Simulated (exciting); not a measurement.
# SnAs (Fm-3m) in exciting: reference runs

Aim: a first look at SnAs with PBE, on the cell as given, and energy against volume gives the equilibrium volume and stiffness.

Program: exciting sodium. These are calculated values, not measurements. Logs are shortened: lines on timing, memory, paths and dates and some standing lists are left out, and cuts for length are marked.

## (1) Starting point

The structure is cubic, space group Fm-3m (No. 225). Conventional cell: a = 5.681 Å, b = 5.681 Å, c = 5.681 Å, α = 90.00°, β = 90.00°, γ = 90.00°. Sn (site symmetry m-3m) is surrounded by 6 As at 2.84 Å. As (site symmetry m-3m) is surrounded by 6 Sn at 2.84 Å.

## (2) Single point, PBE

input.xml

```xml
<input>
  <title>SnAs</title>
  <structure speciespath="./" tshift="false">
    <crystal scale="1">
      <basevect>0.000000000000 5.367767057000 5.367767057000</basevect>
      <basevect>5.367767057000 0.000000000000 5.367767057000</basevect>
      <basevect>5.367767057000 5.367767057000 0.000000000000</basevect>
    </crystal>
    <species speciesfile="Sn.xml" rmt="2.3">
      <atom coord="0.000000000000 0.000000000000 0.000000000000"/>
    </species>
    <species speciesfile="As.xml" rmt="2">
      <atom coord="0.500000000000 0.500000000000 0.500000000000"/>
    </species>
  </structure>
  <groundstate do="fromscratch" ngridk="8 8 8" rgkmax="9" gmaxvr="14" lmaxapw="10" lmaxmat="10" lmaxvr="8" xctype="GGA_PBE" stype="Fermi Dirac" swidth="0.00183747" nempty="10" ValenceRelativity="iora*" epsengy="1e-05" epspot="1e-05" maxscl="60" tforce="true" outputlevel="normal"/>
</input>
```

Potentials or basis: all-electron LAPW+lo, shipped species files, valence relativity iora*.

Started as:

```
$ OMP_NUM_THREADS=1 exciting_smp
```

INFO.OUT:

```text
================================================================================
EXCITING SODIUM started
[... 10 lines left out ...]

 Lattice vectors (cartesian) :
      0.0000000000      5.3677670570      5.3677670570
      5.3677670570      0.0000000000      5.3677670570
      5.3677670570      5.3677670570      0.0000000000

 Reciprocal lattice vectors (cartesian) :
     -0.5852699307      0.5852699307      0.5852699307
      0.5852699307     -0.5852699307      0.5852699307
      0.5852699307      0.5852699307     -0.5852699307

 Unit cell volume                           :     309.3221197038
 Brillouin zone volume                      :       0.8019155361

 Species :    1 (Sn)
     parameters loaded from                 :    Sn.xml
     name                                   :    tin
     nuclear charge                         :     -50.00000000
     electronic charge                      :      50.00000000
     atomic mass                            :  216395.09200000
     muffin-tin radius                      :       2.30000000
     # of radial points in muffin-tin       :     400

     atomic positions (lattice) :
       1 :   0.00000000  0.00000000  0.00000000

 Species :    2 (As)
     parameters loaded from                 :    As.xml
     name                                   :    arsenic
     nuclear charge                         :     -33.00000000
     electronic charge                      :      33.00000000
     atomic mass                            :  136573.72190000
     muffin-tin radius                      :       2.00000000
     # of radial points in muffin-tin       :     350

     atomic positions (lattice) :
       1 :   0.50000000  0.50000000  0.50000000

 Total number of atoms per unit cell        :       2

 Spin treatment                             :    spin-unpolarised

 Number of Bravais lattice symmetries       :      48
 Number of crystal symmetries               :      48

 k-point grid                               :       8    8    8
 Total number of k-points                   :      29
 k-point set is reduced with crystal symmetries

 R^MT_min * |G+k|_max (rgkmax)              :       9.00000000
 Species with R^MT_min                      :       2 (As)
 Maximum |G+k| for APW functions            :       4.50000000
 Maximum |G| for potential and density      :      14.00000000

 G-vector grid sizes                        :      36    36    36
 Total number of G-vectors                  :   14331

 Maximum angular momentum used for
     APW functions                          :      10
     computing H and O matrix elements      :      10
     potential and density                  :       8
     inner part of muffin-tin               :       2

 Total nuclear charge                       :     -83.00000000
 Total electronic charge                    :      83.00000000
 Total core charge                          :      48.00000000
 Total valence charge                       :      35.00000000

 Number of empty states                     :      10
 Total number of valence states             :      28

 Maximum Hamiltonian size                   :     562
 Maximum number of plane-waves              :     531
 Total number of local-orbitals             :      31

 Exchange-correlation type                  :      20
[... 23 lines left out ...]
+ SCF iteration number :    1                                                  +
++++++++++++++++++++++++++++++++++++++++++++++++++++++++++++++++++++++++++++++++
 Total energy                               :     -8439.06530843
 _______________________________________________________________
 Fermi energy                               :         0.27881402
 Kinetic energy                             :      8818.34715506
 Coulomb energy                             :    -17008.15364772
 Exchange energy                            :      -244.92783232
 Correlation energy                         :        -4.33098345
[... 386 lines left out ...]
 RMS change in effective potential (target) :  0.232456E-08  ( 0.100000E-04)
 Absolute change in total energy   (target) :  0.345316E-05  ( 0.100000E-04)
 Charge distance                   (target) :  0.215417E-08  ( 0.100000E-04)
 Abs. change in max-nonIBS-force   (target) :   0.00000      ( 0.500000E-04)

++++++++++++++++++++++++++++++++++++++++++++++++++++++++++++++++++++++++++++++++
| Convergency criteria checked for the last 2 iterations                       +
| Convergence targets achieved. Performing final SCF iteration                 +
++++++++++++++++++++++++++++++++++++++++++++++++++++++++++++++++++++++++++++++++
 Total energy                               :     -8440.18620023
 _______________________________________________________________
 Fermi energy                               :         0.27719635
 Kinetic energy                             :      8817.08077113
 Coulomb energy                             :    -17008.00413695
 Exchange energy                            :      -244.93043353
 Correlation energy                         :        -4.33240087

 DOS at Fermi energy (states/Ha/cell)       :        33.92827159

 Electron charges :
     core                                   :        48.00000000
     core leakage                           :         0.00200433
     valence                                :        35.00000000
     interstitial                           :         5.32360708
     charge in muffin-tin spheres :
                  atom     1    Sn          :        47.35295460
                  atom     2    As          :        30.32343832
     total charge in muffin-tins            :        77.67639292
     total charge                           :        83.00000000

++++++++++++++++++++++++++++++++++++++++++++++++++++++++++++++++++++++++++++++++
+ Self-consistent loop stopped                                                 +
++++++++++++++++++++++++++++++++++++++++++++++++++++++++++++++++++++++++++++++++
 STATE.OUT is written

--------------------------------------------------------------------------------
- Writing atomic positions and forces                                          -
--------------------------------------------------------------------------------

 Atomic positions (lattice) :
 atom     1  Sn  :     0.00000000    0.00000000    0.00000000
 atom     2  As  :     0.50000000    0.50000000    0.50000000

 Total atomic forces including IBS (cartesian) :
 atom     1  Sn  :    -0.00000000   -0.00000000    0.00000000
 atom     2  As  :     0.00000000    0.00000000   -0.00000000

 Atomic force components including IBS (cartesian) :
 atom     1  Sn  :     0.00000000   -0.00000000    0.00000000   HF force
                 :    -0.00000000    0.00000000    0.00000000   core correction
                 :    -0.00000000   -0.00000000    0.00000000   IBS correction
 atom     2  As  :    -0.00000000    0.00000000   -0.00000000   HF force
                 :     0.00000000   -0.00000000   -0.00000000   core correction
                 :     0.00000000    0.00000000   -0.00000000   IBS correction

********************************************************************************
[... 7 lines left out ...]
| EXCITING SODIUM stopped                                                      =
================================================================================
```

Run time: 2.7 min. Hardware: 1 thread of Arm Neoverse V1, shared host; peak memory 0.14 GiB.

What came out:

```yaml
Free_energy: -229669.1761 eV
Band_gap_on_the_k_mesh: none (metal or under the smearing width)
All_electrons_inside_the_program's_atomic_spheres: Sn 47.35; As 30.32 (radii Sn 2.3, As 2.0 bohr)
```

Caveat: the log's total energy holds no entropy term; the free energy is that total less TS from the occupations.

## (3) Equation of state, PBE, 21.54 Å³/atom (volume scaled by 0.94)

input.xml

```xml
<input>
  <title>SnAs</title>
  <structure speciespath="./" tshift="false">
    <crystal scale="1">
      <basevect>0.000000000000 5.258190043845 5.258190043845</basevect>
      <basevect>5.258190043845 0.000000000000 5.258190043845</basevect>
      <basevect>5.258190043845 5.258190043845 0.000000000000</basevect>
    </crystal>
    <species speciesfile="Sn.xml" rmt="2.3">
      <atom coord="0.000000000000 0.000000000000 0.000000000000"/>
    </species>
    <species speciesfile="As.xml" rmt="2">
      <atom coord="0.500000000000 0.500000000000 0.500000000000"/>
    </species>
  </structure>
  <groundstate do="fromscratch" ngridk="8 8 8" rgkmax="9" gmaxvr="14" lmaxapw="10" lmaxmat="10" lmaxvr="8" xctype="GGA_PBE" stype="Fermi Dirac" swidth="0.00183747" nempty="10" ValenceRelativity="iora*" epsengy="1e-05" epspot="1e-05" maxscl="60" outputlevel="normal"/>
</input>
```

Potentials or basis: all-electron LAPW+lo, shipped species files, valence relativity iora*.

Started as:

```
$ OMP_NUM_THREADS=1 exciting_smp
```

Run time: 2.9 min. Hardware: 1 thread of Arm Neoverse V1, shared host; peak memory 0.14 GiB.

It converged, with:

| Item | Value |
| --- | --- |
| Free energy | -229669.0460 eV |
| Band gap on the k mesh | none (metal or under the smearing width) |
| All electrons inside the program's atomic spheres | Sn 47.39; As 30.35 (radii Sn 2.3, As 2.0 bohr) |

Caveat: the log's total energy holds no entropy term; the free energy is that total less TS from the occupations.

## (4) Equation of state, PBE, 22.00 Å³/atom (volume scaled by 0.96)

Edit input.xml of step 3 so:

```diff
@@ -4,5 +4,5 @@
     <crystal scale="1">
-      <basevect>0.000000000000 5.258190043845 5.258190043845</basevect>
-      <basevect>5.258190043845 0.000000000000 5.258190043845</basevect>
-      <basevect>5.258190043845 5.258190043845 0.000000000000</basevect>
+      <basevect>0.000000000000 5.295220771353 5.295220771353</basevect>
+      <basevect>5.295220771353 0.000000000000 5.295220771353</basevect>
+      <basevect>5.295220771353 5.295220771353 0.000000000000</basevect>
     </crystal>
```

Started as:

```
$ OMP_NUM_THREADS=1 exciting_smp
```

Run time: 2.4 min. Hardware: 1 thread of Arm Neoverse V1, shared host; peak memory 0.14 GiB.

It converged, with:

| Item | Value |
| --- | --- |
| Free energy | -229669.1013 eV |
| Band gap on the k mesh | none (metal or under the smearing width) |
| All electrons inside the program's atomic spheres | Sn 47.38; As 30.34 (radii Sn 2.3, As 2.0 bohr) |

Caveat: the log's total energy holds no entropy term; the free energy is that total less TS from the occupations.

## (5) Equation of state, PBE, 22.46 Å³/atom (volume scaled by 0.98)

Edit input.xml of step 4 so:

```diff
@@ -4,5 +4,5 @@
     <crystal scale="1">
-      <basevect>0.000000000000 5.295220771353 5.295220771353</basevect>
-      <basevect>5.295220771353 0.000000000000 5.295220771353</basevect>
-      <basevect>5.295220771353 5.295220771353 0.000000000000</basevect>
+      <basevect>0.000000000000 5.331740689259 5.331740689259</basevect>
+      <basevect>5.331740689259 0.000000000000 5.331740689259</basevect>
+      <basevect>5.331740689259 5.331740689259 0.000000000000</basevect>
     </crystal>
```

Started as:

```
$ OMP_NUM_THREADS=1 exciting_smp
```

It took 2.5 min on 1 thread of Arm Neoverse V1, shared host; peak memory 0.14 GiB.

It converged, with:

- Free energy: -229669.1451 eV
- Band gap on the k mesh: none (metal or under the smearing width)
- All electrons inside the program's atomic spheres: Sn 47.36; As 30.33 (radii Sn 2.3, As 2.0 bohr)

Caveat: the log's total energy holds no entropy term; the free energy is that total less TS from the occupations.

## (6) Equation of state, PBE, 22.92 Å³/atom

Edit input.xml of step 5 so:

```diff
@@ -4,5 +4,5 @@
     <crystal scale="1">
-      <basevect>0.000000000000 5.331740689259 5.331740689259</basevect>
-      <basevect>5.331740689259 0.000000000000 5.331740689259</basevect>
-      <basevect>5.331740689259 5.331740689259 0.000000000000</basevect>
+      <basevect>0.000000000000 5.367767057000 5.367767057000</basevect>
+      <basevect>5.367767057000 0.000000000000 5.367767057000</basevect>
+      <basevect>5.367767057000 5.367767057000 0.000000000000</basevect>
     </crystal>
```

Potentials or basis: all-electron LAPW+lo, shipped species files, valence relativity iora*.

Started as:

```
$ OMP_NUM_THREADS=1 exciting_smp
```

Wall time 2.6 min (1 thread of Arm Neoverse V1, shared host); peak memory 0.14 GiB.

It converged, with:

| Quantity | Value |
| --- | --- |
| Free energy | -229669.1761 eV |
| Band gap on the k mesh | none (metal or under the smearing width) |
| All electrons inside the program's atomic spheres | Sn 47.35; As 30.32 (radii Sn 2.3, As 2.0 bohr) |

Caveat: the log's total energy holds no entropy term; the free energy is that total less TS from the occupations.

(Continued in part 2 of 2.)
